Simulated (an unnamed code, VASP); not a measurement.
## Al36N37 (start site: N_i (6-fold void)): VASP beside the unnamed code

One calculation is typed for both programs; each brings its own data sets. How far apart do they land? The cell is taken from a series of runs on this material, whose earlier steps may have relaxed, scaled, displaced or heated it; both programs get it as it stands.

Main program and level: unnamed code; plane waves, with VASP 6.6.1 beside it; r2SCAN.

### Step 1. Starting point

The cell holds 73 atoms: 36 Al and 37 N. Cell: a = 9.320 Å, b = 9.320 Å, c = 9.956 Å, α = 90.0°, β = 90.0°, γ = 120.0°. It derives from AlN (AlN (P6_3mc)). Nearest the centre at fractional (0.768, 0.717, 0.095): N73 at 0.57 Å, Al33 at 1.57 Å, Al32 at 1.79 Å, Al36 at 1.79 Å, N71 at 2.02 Å, N66 at 2.13 Å, N70 at 2.13 Å, Al20 at 2.50 Å.

Structure file:

```cif
data_structure
_symmetry_space_group_name_H-M 'P 1'
_symmetry_Int_Tables_number 1
_cell_length_a 9.3196
_cell_length_b 9.3196
_cell_length_c 9.9565
_cell_angle_alpha 90.000
_cell_angle_beta 90.000
_cell_angle_gamma 120.000
_cell_volume 748.91
loop_
_atom_site_label
_atom_site_type_symbol
_atom_site_fract_x
_atom_site_fract_y
_atom_site_fract_z
_atom_site_occupancy
Al1 Al 0.21714 0.10715 0.24716 1
Al2 Al 0.11469 0.22502 0.50381 1
Al3 Al 0.22274 0.10989 0.74925 1
Al4 Al 0.11588 0.22675 0.99988 1
Al5 Al 0.22510 0.44598 0.25167 1
Al6 Al 0.11466 0.55659 0.50380 1
Al7 Al 0.22910 0.44802 0.75542 1
Al8 Al 0.11585 0.55615 0.99991 1
Al9 Al 0.21713 0.77680 0.24717 1
Al10 Al 0.10687 0.88687 0.49365 1
Al11 Al 0.22279 0.77977 0.74928 1
Al12 Al 0.11016 0.88854 0.99633 1
Al13 Al 0.55783 0.11245 0.24775 1
Al14 Al 0.44302 0.21978 0.49752 1
Al15 Al 0.55531 0.11116 0.75115 1
Al16 Al 0.44347 0.22031 0.99820 1
Al17 Al 0.55711 0.44195 0.25092 1
Al18 Al 0.44616 0.55661 0.49855 1
Al19 Al 0.55677 0.44208 0.74442 1
Al20 Al 0.47954 0.57335 0.00477 1
Al21 Al 0.55699 0.78236 0.25124 1
Al22 Al 0.44300 0.89033 0.49766 1
Al23 Al 0.55670 0.78156 0.74447 1
Al24 Al 0.44344 0.89020 0.99824 1
Al25 Al 0.89661 0.12525 0.25824 1
Al26 Al 0.77873 0.22288 0.50583 1
Al27 Al 0.89010 0.10998 0.75171 1
Al28 Al 0.78074 0.22388 0.00081 1
Al29 Al 0.89662 0.43818 0.25813 1
Al30 Al 0.77938 0.55476 0.49226 1
Al31 Al 0.89014 0.44701 0.75179 1
Al32 Al 0.77294 0.55304 0.00666 1
Al33 Al 0.86513 0.76593 0.23230 1
Al34 Al 0.77937 0.89157 0.49217 1
Al35 Al 0.88906 0.77789 0.74061 1
Al36 Al 0.77312 0.88689 0.00636 1
N37 N 0.22055 0.11067 0.43798 1
N38 N 0.11425 0.22600 0.19130 1
N39 N 0.22255 0.11076 0.93952 1
N40 N 0.11477 0.22461 0.69357 1
N41 N 0.22323 0.44529 0.44277 1
N42 N 0.11434 0.55472 0.19129 1
N43 N 0.23347 0.45056 0.94427 1
N44 N 0.11476 0.55659 0.69358 1
N45 N 0.22059 0.77726 0.43803 1
N46 N 0.10187 0.88402 0.18678 1
N47 N 0.22256 0.77924 0.93954 1
N48 N 0.11338 0.88988 0.68345 1
N49 N 0.55805 0.11276 0.43886 1
N50 N 0.44084 0.21838 0.18977 1
N51 N 0.55676 0.11214 0.94139 1
N52 N 0.44327 0.21837 0.68615 1
N53 N 0.55314 0.44160 0.44208 1
N54 N 0.44284 0.55483 0.20025 1
N55 N 0.55178 0.42930 0.92858 1
N56 N 0.44752 0.55698 0.68805 1
N57 N 0.55300 0.77904 0.44238 1
N58 N 0.44077 0.88897 0.18972 1
N59 N 0.55171 0.78976 0.92875 1
N60 N 0.44331 0.89141 0.68622 1
N61 N 0.89471 0.11990 0.44788 1
N62 N 0.78046 0.22341 0.19103 1
N63 N 0.89179 0.11285 0.94183 1
N64 N 0.77816 0.22229 0.69492 1
N65 N 0.89461 0.44232 0.44770 1
N66 N 0.78005 0.53145 0.21094 1
N67 N 0.89190 0.44649 0.94192 1
N68 N 0.77921 0.55417 0.68376 1
N69 N 0.88562 0.77644 0.43481 1
N70 N 0.78023 0.91499 0.21172 1
N71 N 0.90256 0.78503 0.92350 1
N72 N 0.77917 0.89129 0.68387 1
N73 N 0.70084 0.68419 0.07702 1
```

### Step 2. The unnamed code: single point, r2SCAN

The unnamed code runs on its PAW soft_1 files.

With cell and atoms fixed, the geometry can't cause a difference; cores, projectors, grids and the points listed under the comparison can.

input.yaml reads:

```yaml
crystal:
  checkpoint: "../qm2_M1.relax.run"
  host: checkpoint
basis:
  ecutwfc: 500
  xc_grid: 2
hamiltonian:
  xc: r2scan
  pseudopotentials: { kind: paw, paw: { folder: soft_1 } }
kpoints:
  mp_grid: { grid: [2, 2, 2], shift: [0.5, 0.5, 0.5] }
scf:
  occupations: { method: fermi_dirac, width: 0.01 }
  max_iter: 80
output:
  forces: true
  eigenvalues: true
  charged_corrections: { defect_position: [0.768304, 0.717485, 0.095] }
checkpoint:
  read: "../qm2_M1.relax.run"
  write: "../qm2_M1.point_neutral.run"
  compress: false
  write_wavefunctions: false
  write_every: 100000
magnetization:
  spin_polarized: true
  initial_magnetization: 1
  spin_locking: { lock_magnetization: hard }
```

The run is started by

```bash
> dft run input.yaml --threads 4 --pin off --max-ram 15073MiB --backend cpu --events-out ev --progress --plain --runs-dir out
```

Numbers of over 12 decimals in the logs are rounded to 6 here.

The program printed:

```text
Warning: This run holds its total moment fixed (magnetization.spin_locking.lock_magnetization: hard) and mixes its density by anderson or broyden (scf.mixing.algorithm, typed or taken by auto). Slabs with a fixed moment have converged under broyden above another state at the same moment, at the default mixing steps and at smaller ones, and under scf.lower_state_search: standard, light or off a state that such a mixer [...]
checkpoint.read: neither the saved density nor the saved orbitals are used: the state is of another total charge, and does not settle where this run's electrons and spins go. The run starts from its atoms. Which states do: the manual's quickstart, A charge series.
crystal.checkpoint: the structure is that of <dir>, a `relax` run, at its step 11: its result, under r2scan at a charge of -2 e; 73 atoms read, 2 with a starting moment; this deck's charge is 0 e; this run starts in the magnetic order that was found there; no density is read with it (checkpoint.read); crystal.structure_sha256 for this input is
Engine: dft, aarch64-unknown-linux-gnu
Pseudopotentials: kind: paw
Pseudopotential: Al, paw, valence charge 3, recommended cutoff 500 eV (meta_gga), soft_1/Al.paw
Pseudopotential: N, paw, valence charge 5, recommended cutoff 500 eV (meta_gga), soft_1/N.paw
Functional definition: r2SCAN
  parameter k0 = 0.174
  parameter k1 = 0.065
  parameter a1 = 4.9479
  exchange = r2scan_x(k0 = k0, k1 = k1, a1 = a1)
  correlation = r2scan_c
Crystal: 73 atoms, lattice volume = 748.907 Å³
Basis set: ecut = 500 eV, 18913 PW (Γ), exchange–correlation on 144×144×150 points (8 copies of the dense FFT grid, shifted against one another)
Bands: 220, of which v1, the nominal top of the filled ones, is band 147 counted from 1 (146 counted from 0)
Symmetry: 1 space group operations
Space group: P1 (ITA 1), of the structure as read, at distance tolerance 9.1e-5 Å
Magnetic group: BNS 1.1 (UNI 1), of the structure as read, at distance tolerance 9.1e-5 Å
k-points: 4 of 8 (time reversal used)
Non-local potential: Al, projectors of the file, l = 0: 2, l = 1: 2, l = 2: 1
Non-local potential: N, projectors of the file, l = 0: 2, l = 1: 2, l = 2: 1
PAW form: soft (Blöchl's): semilocal exchange-correlation on the pseudo side does not see the compensation charge
PAW frozen core: Al, regenerated for the run's functional (the file was generated under x = pbe(κ = 0.804, μ = 0.219515), c = pbe(β = 0.066725))
PAW frozen core: N, regenerated for the run's functional (the file was generated under x = pbe(κ = 0.804, μ = 0.219515), c = pbe(β = 0.066725))
PAW one-centre angular grid: Al, 302 points (default); XC on 160 Gauss nodes
PAW one-centre angular grid: N, 302 points (default); XC on 160 Gauss nodes
Initial density: superposition of atomic densities (chi_scale 0.1, normalization cell, long waves kept (reshape's long-wave potential 0.09 eV rms))
Starting moments: Σ|m| = 1 μB on 2 of 73 sites
Initial wavefunctions: pseudopotential atomic-orbital guess
Functional: x = r2scan, c = r2scan; τ floored in thin density (d = 2e-4 eV/Å³)
SCF iter   1: F=—  HF=-33837.114095 eV  |F-HF|=—  |Δ(HF+E_count)|=         —  Δρ=6.86e-2 (↑6.86e-2 ↓6.74e-2)  dr2=1.70e2  dr2_τ=4.90e0  dr2_m=1.43e-1  M=1.000 μB ∫|m|=1.137 μB  β_m=1.20  ethr=3.10e-3  ⟨swp⟩=6.0  Hψ=6878  notcnv=0  defer=416
preconditioner: auto → Resta (q_TF=auto, 2.333 Å⁻¹)  ε∞=3.4  [insulator: Δε(μ)=0.043 eV  Ē_g=15.128 eV  σ=0.010 eV  W_gap=0.79  n_scr=156 (ndim 8)  ℏωp=23.2 eV  f_vac=0.000  D(μ)=13.10/eV (n_scr^D=70)  ε∞_Penn≈3.4]
spin=Collinear: Resta preconditioning applied to the charge; magnetization (m = ρ↑ − ρ↓) channel mixes plain (no charge-response kernel on spin).
SCF iter   2: F=—  HF=-33803.939278 eV  |F-HF|=—  |Δ(HF+E_count)|=    3.32e1  Δρ=3.54e-2 (↑3.53e-2 ↓3.54e-2)  dr2=4.55e1  dr2_τ=3.99e-1  dr2_m=1.59e-2  M=1.000 μB ∫|m|=1.312 μB  β_m=1.20  ethr=3.10e-3  ⟨swp⟩=3.0  Hψ=3275  notcnv=0  defer=538  κ⁻¹=1.0e0(r=1)
SCF iter   3: F=—  HF=-33799.593751 eV  |F-HF|=—  |Δ(HF+E_count)|=    4.35e0  Δρ=1.80e-2 (↑1.79e-2 ↓1.80e-2)  dr2=6.34e0  dr2_τ=6.43e-2  dr2_m=1.69e-2  M=1.000 μB ∫|m|=1.620 μB  β_m=1.20  ethr=3.10e-3  ⟨swp⟩=2.0  Hψ=3246  notcnv=0  defer=538  κ⁻¹=6.5e-2(r=2)
SCF iter   4: F=—  HF=-33800.213160 eV  |F-HF|=—  |Δ(HF+E_count)|=   6.19e-1  Δρ=1.18e-2 (↑1.17e-2 ↓1.18e-2)  dr2=2.12e0  dr2_τ=3.14e-2  dr2_m=7.18e-3  M=1.000 μB ∫|m|=1.857 μB  β_m=1.20  ethr=2.16e-3  ⟨swp⟩=2.6  Hψ=1785  notcnv=0  defer=538  κ⁻¹=9.8e-3(r=3)
[...]
atom  65  Al     1.73650368     0.94400879     2.09456206
  atom  66  Al    -0.07291923    -0.11250926     0.49736227
  atom  67  N     -0.14928118    -0.12333652    -0.50239000
  atom  68  N      0.21570989    -2.28515815    -1.39636270
  atom  69  Al    -0.38727493    -0.25341371    -1.55756533
  atom  70  Al    -0.66354033     2.88898396    -1.58582721
  atom  71  N     -1.23320918    -0.71336351     1.63748837
  atom  72  N      0.10218359    -0.08376229     0.38160097
  atom  73  N      0.32246825     0.14280330     0.68408879
  max |Σ_I F_I| component: 2.99e-2 eV/Å
--- Band table (eV; the first three rows and the last of 8) ---
  k-point 0 ↑: bands = [... 143 lower, 6.7479, 6.7652, 6.8219, 6.8800, 7.9300, 12.9011, 12.9665, 13.0835, ... 69 higher]
  k-point 1 ↑: bands = [... 143 lower, 6.7407, 6.7567, 6.7974, 6.8836, 7.9339, 12.8691, 12.9892, 13.0470, ... 69 higher]
  k-point 2 ↑: bands = [... 143 lower, 6.7125, 6.7766, 6.8641, 6.8994, 7.9064, 12.5417, 12.8366, 13.0684, ... 69 higher]
  k-point 3 ↓: bands = [... 143 lower, 6.8745, 6.9089, 7.1242, 7.4758, 7.7902, 12.5589, 12.8733, 13.0027, ... 69 higher]
```

The job ended after 3.3 min (4 threads of Arm Neoverse V1, shared host; peak memory 4.6 GiB).

Reading the cycles: dr2 is the Hartree energy of the density residual (eV), the measure of convergence; HF is the Harris–Foulkes estimate of the energy, which meets the free energy F at convergence.

### Step 3. VASP: single point, r2SCAN

The same cell, functional, mesh and smearing now go to VASP, with its own data sets.

Lines of VASP's logs that name or quote its potential files are left out.

INCAR reads:

```
SYSTEM = Al36N37
PREC = Accurate
ENCUT = 580
EDIFF = 1E-06
NELM = 200
ISMEAR = -1
SIGMA = 0.01
LREAL = Auto
ALGO = Normal
METAGGA = R2SCAN
LASPH = .TRUE.
NBANDS = 200
ISPIN = 2
MAGMOM = -0 0 0 -0 -0 0 0 -0 -0 -0 0 0 0 0 -0 0 -0 0 0 -0 -0 0 0 0 0.01 0 0 -0 0.01 0 0 0 -0 0 -0 0 -0 -0 0 0 -0 -0 0 0 -0 0 0 -0.03 0 0 0.01 0.01 0 -0.07 0.09 -0 0 0 0.09 0.01 0.03 0.02 0.01 0.01 0.03 0.2 0.01 0 0 0.21 -0.18 0 0.31
LORBIT = 11
LWAVE = .FALSE.
LCHARG = .FALSE.
ISIF = 2
ISYM = 0
NUPDOWN = 1
GGA_COMPAT = .FALSE.
LMIXTAU = .TRUE.
KPAR = 4
```

POSCAR reads:

```
Al36N37
1.0
    9.3195655359      0.0000000860      0.0000000000
   -4.6597828424      8.0709804634      0.0000000000
    0.0000000000      0.0000000000      9.9564777190
Al N
36 37
Direct
    0.2171408919      0.1071487954      0.2471611105
    0.1146918847      0.2250176232      0.5038098962
    0.2227372545      0.1098884262      0.7492491311
    0.1158833272      0.2267484412      0.9998827115
    0.2250979023      0.4459834175      0.2516666041
    0.1146616713      0.5565885274      0.5037966783
    0.2290959280      0.4480212144      0.7554208970
    0.1158492585      0.5561541213      0.9999135930
    0.2171338247      0.7768042258      0.2471732338
    0.1068716015      0.8868687062      0.4936512151
    0.2227925625      0.7797661325      0.7492831947
    0.1101598716      0.8885364293      0.9963330473
    0.5578333039      0.1124518076      0.2477513531
    0.4430247544      0.2197824237      0.4975208641
    0.5553067306      0.1111567948      0.7511547007
    0.4434707505      0.2203074216      0.9981982739
    0.5571107405      0.4419478521      0.2509197521
    0.4461610474      0.5566063842      0.4985484046
    0.5567706545      0.4420831528      0.7444212729
    0.4795368222      0.5733456190      0.0047709473
    0.5569886882      0.7823631515      0.2512377938
    0.4429972156      0.8903283952      0.4976609877
    0.5566969910      0.7815617795      0.7444724716
    0.4434436411      0.8901984579      0.9982368883
    0.8966114848      0.1252513053      0.2582418705
    0.7787295160      0.2228820418      0.5058315815
    0.8900988387      0.1099803655      0.7517147150
    0.7807402423      0.2238818306      0.0008086373
    0.8966151165      0.4381814955      0.2581293794
    0.7793805094      0.5547593982      0.4922609478
    0.8901430886      0.4470087434      0.7517942825
    0.7729434554      0.5530430877      0.0066580634
    0.8651255293      0.7659269456      0.2322993233
    0.7793721372      0.8915653141      0.4921694432
    0.8890628950      0.7778919815      0.7406117067
    0.7731177024      0.8868933599      0.0063582244
    0.2205509601      0.1106693244      0.4379773575
    0.1142527641      0.2259964656      0.1913039743
    0.2225460741      0.1107582825      0.9395180492
    0.1147678340      0.2246108077      0.6935662210
    0.2232299570      0.4452870994      0.4427725506
    0.1143381541      0.5547229011      0.1912855907
    0.2334687446      0.4505562842      0.9442743554
    0.1147647031      0.5565872511      0.6935842626
    0.2205873846      0.7772598588      0.4380257966
    0.1018733897      0.8840222575      0.1867774535
    0.2225553856      0.7792388189      0.9395370976
    0.1133781900      0.8898795643      0.6834529392
    0.5580499280      0.1127617622      0.4388565001
    0.4408432596      0.2183832758      0.1897693508
    0.5567635414      0.1121379829      0.9413905715
    0.4432654104      0.2183682364      0.6861502723
    0.5531379057      0.4415965578      0.4420781334
    0.4428445562      0.5548279655      0.2002479436
    0.5517802239      0.4293036176      0.9285790120
    0.4475186024      0.5569844733      0.6880453885
    0.5530035486      0.7790393651      0.4423819130
    0.4407680879      0.8889650543      0.1897237599
    0.5517085868      0.7897581205      0.9287529025
    0.4433108068      0.8914086786      0.6862222694
    0.8947119222      0.1198953024      0.4478768863
    0.7804592003      0.2234112014      0.1910272897
    0.8917884798      0.1128483292      0.9418282213
    0.7781580327      0.2222931265      0.6949174441
    0.8946140032      0.4423191889      0.4477048901
    0.7800530327      0.5314494467      0.2109377841
    0.8918989031      0.4464875922      0.9419211923
    0.7792082923      0.5541699934      0.6837565541
    0.8856237435      0.7764351469      0.4348127220
    0.7802275189      0.9149908281      0.2117243937
    0.9025558200      0.7850301343      0.9235006887
    0.7791749828      0.8912941441      0.6838696277
    0.7008369404      0.6841905904      0.0770212500
```

KPOINTS reads:

```
Points of the shifted mesh
8
Reciprocal
 0.2500000000  0.2500000000  0.2500000000 1
 0.2500000000  0.2500000000  0.7500000000 1
 0.2500000000  0.7500000000  0.2500000000 1
 0.2500000000  0.7500000000  0.7500000000 1
 0.7500000000  0.2500000000  0.2500000000 1
 0.7500000000  0.2500000000  0.7500000000 1
 0.7500000000  0.7500000000  0.2500000000 1
 0.7500000000  0.7500000000  0.7500000000 1
```

PAW data sets: Al and N (PBE family, release 64).

The run is started by

```bash
> mpirun -np 8 vasp_std
```

The program printed:

```text
[banner, memory and clock lines left out]
running    8 mpi-ranks, on    1 nodes
[...]
|                                                                             |
|           W    W    AA    RRRRR   N    N  II  N    N   GGGG   !!!           |
|           W    W   A  A   R    R  NN   N  II  NN   N  G    G  !!!           |
|           W    W  A    A  R    R  N N  N  II  N N  N  G       !!!           |
|           W WW W  AAAAAA  RRRRR   N  N N  II  N  N N  G  GGG   !            |
|           WW  WW  A    A  R   R   N   NN  II  N   NN  G    G                |
|           W    W  A    A  R    R  N    N  II  N    N   GGGG   !!!           |
|                                                                             |
|     For optimal performance we recommend to set                             |
|       NCORE = 2 up to number-of-cores-per-socket                            |
|     NCORE specifies how many cores store one orbital (NPAR=cpu/NCORE).      |
|     This setting can greatly improve the performance of VASP for DFT.       |
[...]
|                                                                             |
|     You enforced a specific xc type in the INCAR file but a different       |
|     [... a line on the potential file left out ...]
|     I HOPE YOU KNOW WHAT YOU ARE DOING!                                     |
|                                                                             |

 LDA part: xc-table for (None), standard interpolation
 POSCAR, INCAR and KPOINTS ok, starting setup
[...]
entering main loop
       N       E                     dE             d eps       ncg     rms          rms(c)
DAV:   1     0.118826392295E+04    0.11883E+04   -0.15103E+05  6400   0.150E+03
DAV:   2    -0.697826227231E+03   -0.18861E+04   -0.18072E+04  7952   0.302E+02
DAV:   3    -0.845433889891E+03   -0.14761E+03   -0.14601E+03  7672   0.911E+01
DAV:   4    -0.847806586486E+03   -0.23727E+01   -0.23639E+01  7672   0.121E+01
[...]
DAV:  21    -0.691557718991E+03   -0.81558E-05   -0.31918E-06  5704   0.600E-03    0.232E-03
DAV:  22    -0.691557720289E+03   -0.12984E-05   -0.43567E-07  3808   0.220E-03    0.145E-03
DAV:  23    -0.691557720146E+03    0.14329E-06   -0.18529E-07  3736   0.140E-03
   1 F= -.69155772E+03 E0= -.69155772E+03  d E =-.207917E-08  mag=     1.0000
```

Hardware: 8 MPI ranks of Intel Xeon Platinum 8375C at 2.90GHz (Ice Lake), shared host.

From OUTCAR (step 3):

```text
  FREE ENERGIE OF THE ION-ELECTRON SYSTEM (eV)
  ---------------------------------------------------
  free  energy   TOTEN  =      -691.5577201457 eV

  energy  without entropy=     -691.5577201436  energy(sigma->0) =     -691.55772014

 magnetization (x)
# of ion       s       p       d       tot
------------------------------------------
    1       -0.000  -0.000   0.000  -0.000
    2       -0.000   0.000   0.000   0.000
    3       -0.000   0.000   0.000   0.000
    4       -0.000  -0.000   0.000  -0.000
    5       -0.002  -0.005   0.000  -0.007
    6       -0.000   0.000   0.000   0.000
    7       -0.000   0.000   0.000   0.000
    8       -0.000  -0.000   0.000  -0.000
    9       -0.000  -0.000   0.000  -0.000
   10       -0.000  -0.001   0.000  -0.002
   11       -0.000   0.000   0.000   0.000
   12        0.001   0.001   0.000   0.002
   13        0.000  -0.000   0.000   0.000
[...]
--------------------------------------------------
tot          0.014   0.773   0.000   0.786
```

The run ends at a pressure of 2.55 GPa, with forces up to 3.4 eV/Å.

### Step 4. Comparison

Known differences besides the potentials themselves: VASP starts from the moments at which the unnamed code ended; VASP keeps PBE cores, the unnamed code makes them for the functional; the cutoff is 500 eV in the unnamed code and 580 eV in VASP (PREC = Accurate, projectors in real space); site moments are counted in spheres of each program's own size. Total energies have different zeros and are not compared.

Both answers:

```
                             quantity  unnamed  VASP  difference
total moment, fixed by the input (μB)    1.00   1.00        0.00
                   moment on N73 (μB)    0.31   0.30        0.00
                   moment on N70 (μB)    0.21   0.21        0.00
                   moment on N66 (μB)    0.20   0.20       -0.01
                   moment on N71 (μB)   -0.18  -0.18        0.00
                   moment on N55 (μB)    0.09   0.09        0.00
                   moment on N59 (μB)    0.09   0.09        0.00
                   moment on N54 (μB)   -0.07  -0.07        0.00
```

Forces on 8 of the 73 atoms, those with the largest forces and the largest differences (eV/Å; atoms numbered as in POSCAR):

```
atom         unnamed x, y, z            VASP x, y, z
Al20  -2.150, -1.210, -0.824  -2.160, -1.216, -0.812
Al32   2.144, -1.953, -1.530   2.149, -1.953, -1.544
Al33     1.737, 0.944, 2.095     1.749, 0.953, 2.099
Al36   -0.664, 2.889, -1.586   -0.659, 2.895, -1.601
 N66   -1.888, 1.373, -1.369   -1.915, 1.391, -1.389
 N70   0.216, -2.285, -1.396   0.217, -2.315, -1.417
 N71   -1.233, -0.713, 1.637   -1.226, -0.710, 1.639
 N73     0.322, 0.143, 0.684     0.309, 0.133, 0.718
```

The forces differ by 6.5 meV/Å r.m.s., which is 1.0 % of the r.m.s. force of 0.648 eV/Å (both taken over all components).

### Step 5. Results

```yaml
r_m_s_force_difference_single_point_r2scan: 1.00 % of the r.m.s. force
```

What this shows: The r.m.s. force difference is 1.00 % of the r.m.s. force (single point, r2SCAN), within the 3 % picked in this series as the mark of a large difference. How closely two codes agree says nothing of how well the functional describes the real material.

[Lines on the potential files, build, host, timing and source positions are cut from VASP's logs without a mark.]

[Logs are printed without paths, hosts, clocks, repeated set-up lines and the standing remarks that a program may print on its own settings, such as how far it seeks lower states.]

[Hosts, paths, dates, database ids (printed as entryN), source tags and the programs' standing remarks are cut or masked in the printed files.]

[VASP runs that did not converge can be left out without a line of their own.]
